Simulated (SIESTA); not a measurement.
This SIESTA 5.4.2 run on Sn2Ir needs a look.

File Sn2Ir.fdf:

```
SystemName                      Sn2Ir
SystemLabel                     Sn2Ir
NumberOfSpecies                 2
NumberOfAtoms                   3
%block ChemicalSpeciesLabel
  1  77 Ir
  2  50 Sn
%endblock ChemicalSpeciesLabel

UseStructFile                   true

%block kgrid.MonkhorstPack
    5   0   0  0.0
    0   5   0  0.0
    0   0   5  0.0
%endblock kgrid.MonkhorstPack
XC.Functional                   GGA
XC.Authors                      PBE
PAO.BasisSize                   DZP
PAO.EnergyShift                 0.003 Ry
Mesh.Cutoff                     30 Ry
OccupationFunction              FD
ElectronicTemperature           0.05 eV
MaxSCFIterations                100
SCF.MustConverge                false
SCF.Mixer.Method                Pulay
SCF.Mixer.Weight                0.25
SCF.Mixer.History               8
SCF.DM.Tolerance                5.0e-05
SCF.H.Tolerance                 1.0e-03 eV
WriteForces                     true
Charge.Mulliken                 end
%block PAO.Basis
  Ir 5
  n=5 0 2
    2.793 0.000
  n=6 0 2
    6.789 0.000
  n=5 1 2
    3.326 0.000
  n=6 1 1
    6.789
  n=5 2 2
    5.613 0.000
  Sn 4
  n=5 0 2
    6.432 0.000
  n=5 1 2
    8.686 0.000
  n=4 2 2
    3.759 0.000
  n=5 2 1
    8.686
%endblock PAO.Basis
```

The input Sn2Ir.STRUCT_IN:

```
   0.0000000000     3.1690000000     3.1690000000
   3.1690000000     0.0000000000     3.1690000000
   3.1690000000     3.1690000000     0.0000000000
3
1  77    0.0000000000     0.0000000000     0.0000000000
2  50    0.7500000000     0.7500000000     0.7500000000
2  50    0.2500000000     0.2500000000     0.2500000000
```

Potentials or basis: PseudoDojo 0.4 standard (PBE files), DZP (energy shift 0.003 Ry; two zetas on semicore shells).

Launch:

```console
$ siesta < Sn2Ir.fdf > Sn2Ir.out 2>&1
```

Sn2Ir.out:

```text
Version         : 5.4.2

                           ***********************
                           *  WELCOME TO SIESTA  *
                           ***********************

 NOTE: Siesta V5 introduces some new defaults for basis-set generation
 NOTE: which might lead to slightly different numerical results.
 NOTE: Please see the manual for full details and compatibility measures.

reinit: Reading from standard input
reinit: Dumping input in INPUT_TMP.24325
************************** Dump of input data file ****************************
SystemName                      Sn2Ir
SystemLabel                     Sn2Ir
NumberOfSpecies                 2
NumberOfAtoms                   3
%block ChemicalSpeciesLabel
  1  77 Ir
  2  50 Sn
%endblock ChemicalSpeciesLabel
UseStructFile                   true
%block kgrid.MonkhorstPack
    5   0   0  0.0
    0   5   0  0.0
    0   0   5  0.0
%endblock kgrid.MonkhorstPack
XC.Functional                   GGA
XC.Authors                      PBE
PAO.BasisSize                   DZP
PAO.EnergyShift                 0.003 Ry
Mesh.Cutoff                     30 Ry
[... 757 lines left out ...]

    Orbital volume contribution        =           3.786829 eV
    (Free)E + p_basis*V_orbitals       =       -7421.294814 eV
    (Free)Eharris+ p_basis*V_orbitals  =       -7421.294814 eV

mulliken: Atomic and Orbital Populations:

Species: Ir
Atom  Qatom  Qorb
               5s      5s      6s      6s      5py     5pz     5px     5py
               5pz     5px     6py     6pz     6px     5dxy    5dyz    5dz2
               5dxz    5dx2-y2 5dxy    5dyz    5dz2    5dxz    5dx2-y2
   1 17.043   1.878   0.039  -0.161   0.221   1.961   1.961   1.961   0.045
              0.045   0.045   0.300   0.300   0.300   1.806   1.806   2.104

              1.806   2.104  -0.273  -0.273  -0.332  -0.273  -0.332

Species: Sn
Atom  Qatom  Qorb
               5s      5s      5py     5pz     5px     5py     5pz     5px
               4dxy    4dyz    4dz2    4dxz    4dx2-y2 4dxy    4dyz    4dz2
               4dxz    4dx2-y2 5dxy    5dyz    5dz2    5dxz    5dx2-y2
   2 13.978   1.336   0.084   0.285   0.285   0.285   0.336   0.336   0.336
              1.938   1.938   1.944   1.938   1.944   0.067   0.067   0.069

              0.067   0.069   0.150   0.150   0.100   0.150   0.100
   3 13.978   1.336   0.084   0.285   0.285   0.285   0.336   0.336   0.336
              1.938   1.938   1.944   1.938   1.944   0.067   0.067   0.069

              0.067   0.069   0.150   0.150   0.100   0.150   0.100

mulliken: Qtot =       45.000

Mulliken Atomic Populations:
Atom #   charge [q] valence [e]  Species
     1    -0.043167   17.043167  Ir
     2     0.021584   13.978416  Sn
     3     0.021583   13.978417  Sn
 Total     0.000000

Job completed
```

Problem. Diagnose the run.

Solution. The run converged. The input holds a flaw that was put in on purpose: mesh cutoff far too low (Mesh.Cutoff = 30 Ry). The program doesn't stop on it, so the numbers can't be trusted though the run ends normally.

Timing: the PBE single point behind this (3 atoms in its input) took 14 s of wall time on one thread of Intel Xeon 6975P-C (Granite Rapids). The host was shared, so the time is rough.
